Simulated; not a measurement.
# How InTe stores the work of compression

These are results of an electronic-structure code, DFT PBE, scalar-relativistic, plane waves, PAW, not measurements. Run with 420 eV cutoff, 12×12×12 k-mesh, Gaussian smearing of 0.10 eV, no spin polarisation.

Starting point, cell and atoms relaxed:

```
CELL_PARAMETERS angstrom
3.88313 0.00000 0.00000
0.00000 3.88313 0.00000
0.00000 0.00000 3.88313
ATOMIC_POSITIONS crystal
In 0.00000 0.00000 0.00000
Te 0.50000 0.50000 0.50000
```

Cell and atoms were relaxed at each target pressure within the start's symmetry (Pm-3m), at zero temperature; other phases can be more stable under pressure. H = E + PV with P the target; E is the free energy at the smearing used, whose derivative the pressure is, per atom and counted from zero pressure. The mesh named is that at zero pressure; some other pressures ran on another.

A cell with an odd number of electrons and no spin polarisation is a metal by construction and may be lower with spin.

```csv
P (GPa),V (Å³/atom),E − E0 (meV),H − H0 (meV)
0,29.276,0.0,0.0
1,28.578,2.1,180.5
4,26.864,27.3,698.0
12,23.917,166.5,1957.9
25,21.360,451.6,3784.5
50,18.730,1047.1,6892.3
90,16.433,2014.2,11245.3
```

Task: Thermodynamics gives dH/dP = V along a relaxed path. Integrate V over P by the trapezoid rule and compare with the computed enthalpies.

Result: With 1 eV/Å³ = 160.22 GPa, each step adds the mean volume times ΔP / 160.22:
| P (GPa) | ∫V dP (meV) | H − H0 (meV) | difference (meV) |
| --- | --- | --- | --- |
| 1 | 180.5 | 180.5 | 0.0 |
| 4 | 699.6 | 698.0 | 1.6 |
| 12 | 1967.4 | 1957.9 | 9.5 |
| 25 | 3804.3 | 3784.5 | 19.8 |
| 50 | 6932.0 | 6892.3 | 39.7 |
| 90 | 11321.5 | 11245.3 | 76.2 |

V(P) curves upward, so the trapezoid rule runs high; integrating a smooth curve through the same points puts that excess at about 67.9 meV at 90 GPa, against the 76.2 meV found. What is left comes from the shape of V(P) between points this far apart, and from the mesh, the smearing and the stress tolerance.

Task: At 90 GPa, how much of the enthalpy change is stored energy and how much is the PV term?

Result: E rises by 2014 meV/atom and PV is 90 × 16.433 / 160.22 = 9231 meV/atom, so PV makes 82 % of ΔH. So between rival structures at high pressure a small difference in volume can outweigh the difference in energy: 1 % of this volume is worth 92.3 meV/atom at this pressure.

Task: What bulk modulus do the lowest pressures give?

Result: From the pressures that the runs reached, -1.00 GPa (30.157 Å³) and 0.97 GPa (28.578 Å³), B = −ΔP/Δln V = 1.97 / 0.0538 = 36 GPa, a mean over that range.

Timing: 8 of the runs behind this (inputs of 2 atoms) took 14 to 31 s of wall time each (median 23 s), on one thread of Arm Neoverse V2 (where recorded). Among them: PBE cell relaxation, 14 s. Some hosts were shared, so the times are rough. The program was a development build.
